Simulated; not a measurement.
# Two states of NbCrF6

```
Nb Cr F
1.0
    -2.77309    2.77309    4.23106
     2.77309   -2.77309    4.23106
     2.77309    2.77309   -4.23106
Nb Cr F
1 1 6
Direct
  0.00000 0.00000 0.00000
  0.50000 0.50000 0.00000
  0.24400 0.24400 0.48800
  0.24400 0.75600 0.00000
  0.75600 0.75600 0.51200
  0.75600 0.24400 0.00000
  0.21600 0.21600 0.00000
  0.78400 0.78400 0.00000
```

Level: r2SCAN, with U_eff = 3.12 eV on Nb d (all-electron-ortho-atomic projectors); 500 eV; 5×5×5 Γ-centred mesh; cold occupations (width 0.1272 eV); the program, fixed geometry.

State A: Nb1 up, Cr2 up (collinear spin). State B: Nb1 down, Cr2 up (collinear spin).

**Question.** Which state is lower, and how do they differ?

**Answer.** State B is lower by 7.6 meV an atom at zero smearing.

```tsv
state	free energy (meV/atom)	largest moment in a small sphere (μB)	net moment (μB/cell)	gap on mesh (eV)	pressure (GPa)	largest force (eV/Å)
A	7.6	3.16	5.00	0.97	13.5	3.41
B	0.0	3.15	3.00	1.30	13.1	3.36
```

Origin: a database entry at a rescaled volume. Caveats: forces this large suggest misplaced atoms in the database entry; atoms or cell far from equilibrium; an odd or shifted mesh can miss the band edges, so this level's true gap may be smaller.

Run times: of two timed runs behind this (inputs of 8 atoms), the shorter needed 3 min of wall time and the longer 3.1 min, on one thread (processor not recorded). The program was a development build.
